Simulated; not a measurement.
Runs of the program on In2Au. Symmetry: Fm-3m, No. 225, cubic system. The conventional cell has a = 6.502 Å, b = 6.502 Å, c = 6.502 Å, α = 90.00°, β = 90.00°, γ = 90.00°. Au (site symmetry m-3m) is surrounded by 8 In at 2.82 Å. In (site symmetry -43m) has 4 Au at 2.82 Å as nearest neighbours.

```csv
task,level,cell,cutoff (eV),points for each segment of the path,gap on the mesh (eV),pressure (GPa),V0 of scaled cells (Å³/atom),B0 (GPa)
equation of state,PBEsol,as given,420,-,-,-,23.43,61
equation of state,r2SCAN,as given,500,-,-,-,23.74,62
band structure,BLYP,as given,420,14,none,(b),-,-
equation of state,LDA,as given,420,-,-,-,22.64,(a)
relaxation of cell and atoms,BLYP,relaxed,420,-,none,0.0,-,-
```

Alike in all rows: potentials or basis built-in PAW; no spin polarisation; k mesh 7 × 7 × 7; smearing fermi-dirac 0.05 eV.

Question: Estimate the missing entries.

Answer: (a) 70; (b) 12.3.

Caveats: the PAW data sets come from PBE, with cores solved anew for the run's functional, which leaves a small shift of forces and pressure; the potentials were made for another functional, which shifts forces and pressure (some runs); the volume moved by over 15 % (some runs); the plane-wave basis is chosen anew once the cell has moved, so the energies of steps on either side of that aren't comparable (some runs); the volume moved by +21 % from the deposited cell, more than functionals usually miss (some runs).

A k mesh can miss the band edges, and the runs leave out spin-orbit coupling on Au, In.

A gap of «none» marks a metal or a gap under the smearing width.

Not every run made on this cell is shown here.

Wall time of the runs with 3 atoms in the input: BLYP band structure, 4.3 s on 2 threads; BLYP cell relaxation, 6.6 s on 2 threads; PBEsol equation of state, 6.7 s on 2 threads; LDA equation of state, 13 s on one thread; r2SCAN equation of state, 15 s on 2 threads. They ran on various Arm Neoverse and Intel Xeon processors. Each time covers all that its run computed. The hosts were shared, so the times are rough. The program was a development build.
